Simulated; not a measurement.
**One atom moved over a plane in CdAu**

Method: DFT PBEsol, scalar-relativistic, plane waves, PAW. Settings: plane waves to 420 eV, k-mesh 14×14×14 (Γ-centred), Gaussian smearing 0.15 eV. Spin–orbit coupling is left out, which can shift energies with elements as heavy as these. No spin polarisation. Energies are free energies at this smearing, counted from the undisturbed cell; pressure is positive in compression.

The undisturbed cell (as given, not relaxed at this level; it stands at -2.2 GPa):

```
Cd Au
1.0
     3.34000    0.00000    0.00000
     0.00000    3.34000    0.00000
     0.00000    0.00000    3.34000
Cd Au
1 1
Direct
  0.50000 0.50000 0.50000
  0.00000 0.00000 0.00000
```

Atom 1 (Cd) is moved by p along (0.707, 0.707, 0.000) and q along (0.000, 0.000, 1.000) (Å), all else fixed. Points are written (p, q).

Energy above the undisturbed cell in eV/cell (a dash: not computed):

| p \ q | -0.600 | -0.300 | 0.000 | 0.300 | 0.600 |
| --- | --- | --- | --- | --- | --- |
| -0.600 | ? | 1.56 | 0.94 | 1.56 | ? |
| -0.300 | 1.14 | ? | 0.18 | ? | 1.14 |
| 0.000 | 0.62 | 0.16 | 0.00 | 0.16 | 0.62 |
| 0.300 | 1.14 | ? | 0.18 | ? | 1.14 |
| 0.600 | ? | 1.56 | 0.94 | 1.56 | ? |

Q: Fill in the withheld energies.

A: (-0.600, -0.600): 3.48; (-0.600, 0.600): 3.48; (-0.300, -0.300): 0.42; (-0.300, 0.300): 0.42; (0.300, -0.300): 0.42; (0.300, 0.300): 0.42; (0.600, -0.600): 3.48; (0.600, 0.600): 3.48.

Cost: 9 of the runs behind this (PBEsol single point; inputs of 2 atoms) needed 5 to 72 s of wall time each (median 42 s), on one thread of Arm Neoverse V1 or Arm Neoverse V2. Launch command: `dft run input.yaml --threads 1 --pin off --max-ram 2560MiB --backend cpu --events-out ev --progress --plain --runs-dir out`. The hosts were shared with other jobs. The program was a development build.
